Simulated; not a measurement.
Write a Python script for the program's Python interface that makes a check of forces and pressure against finite differences of LiBr (distorted cell). Settings (first run): PBEsol, PAW, cutoff 540 eV, 4×4×4 k-points, fixed occupations.

```
Li Br
1.0
     0.00000    2.75065    2.75065
     2.75065    0.00000    2.75065
     2.75065    2.75065    0.00000
Li Br
1 1
Direct
  0.01490 0.96896 0.03977
  0.49320 0.52100 0.47899
```

The script, `libr.py`:
```python
"""Forces and pressure of LiBr against finite differences of the energy with displaced atoms."""

import dft as az
import numpy as np

XC = "pbesol"
MAX_ITERATIONS = 90
ECUT = 540
KGRID = (4, 4, 4)
SCF_TOL = 1e-09

VECTORS = np.array([
    [0.0, 2.75065, 2.75065],
    [2.75065, 0.0, 2.75065],
    [2.75065, 2.75065, 0.0],
])
SITES = [
    ("Li", (0.0149, 0.96896, 0.03977)),
    ("Br", (0.4932, 0.521, 0.47899)),
]


def crystal_on(cell):
    crystal = az.Crystal(lattice=az.Lattice.of(cell))
    for symbol, position in SITES:
        crystal = crystal.atom(symbol, position)
    return crystal


def main() -> None:
    def solve(crystal):
        return (
            crystal.calculation()
            .functional(XC)
            .occupations(az.OccupationsMethod.FIXED)
            .scf(max_iterations=MAX_ITERATIONS)
            .basis(ECUT, xc_grid=2)
            .kpoints(*KGRID)
            .scf(tolerance=SCF_TOL)
            .forces()
            .stress()
            .run(threads=1)
        ).report


    centre = solve(crystal_on(VECTORS))
    start = crystal_on(VECTORS)
    # central difference: F = -(E(+h) - E(-h)) / 2h
    print(f"force on atom 1 along z: analytic {centre['forces_ev_ang'][1][2]:.4f} eV/A")
    for h in (0.004, 0.016):
        shift = np.eye(3)[2] * h @ np.linalg.inv(VECTORS)
        plus, minus = (solve(start.move(1, to=np.array(SITES[1][1]) + sign * shift))["lagrangian_ev"] for sign in (1, -1))
        print(f"  step {h} A: numerical {-(plus - minus) / (2 * h):.4f} eV/A")
    # P = -dF/dV; the difference feels the change of the plane-wave count with the cell
    volume = abs(np.linalg.det(VECTORS))
    larger, smaller = (solve(crystal_on(VECTORS * (1 + sign * 0.005) ** (1 / 3)))["lagrangian_ev"] for sign in (1, -1))
    numerical = -(larger - smaller) / (0.01 * volume) * 160.21766
    print(f"pressure: analytic {np.trace(centre['stress_gpa']) / 3:.3f}, numerical {numerical:.3f} GPa")


if __name__ == "__main__":
    main()
```

```console
$ python libr.py
DeckWarning: output.stress: scf.convergence.dr2_threshold = 1e-9 eV is looser than the 2e-10 eV advised for a printed stress (1e-10 eV for each atom of the cell: 2). What an SCF threshold leaves in a stress goes as its square root, and in the free energy as [...]
force on atom 1 along z: analytic -0.0365 eV/A
  step 0.004 A: numerical -0.0365 eV/A
  step 0.016 A: numerical -0.0366 eV/A
pressure: analytic -0.650, numerical -0.649 GPa
```
(Warnings from the package without file and line, shortened.)

The k-point mesh is coarse, and energy and stress weren't tested for convergence. Pressure is positive in compression. The cell is a database structure, distorted on purpose. The central difference errs as the square of the step, so the shorter step is the fairer test; what remains comes from the finite grid and the SCF threshold. Timing: 11 s on 1 thread of Arm Neoverse V2, with other jobs on the host, peak memory 0.38 GiB.

(Lines on the test bed's own set-up are left out of the output.)
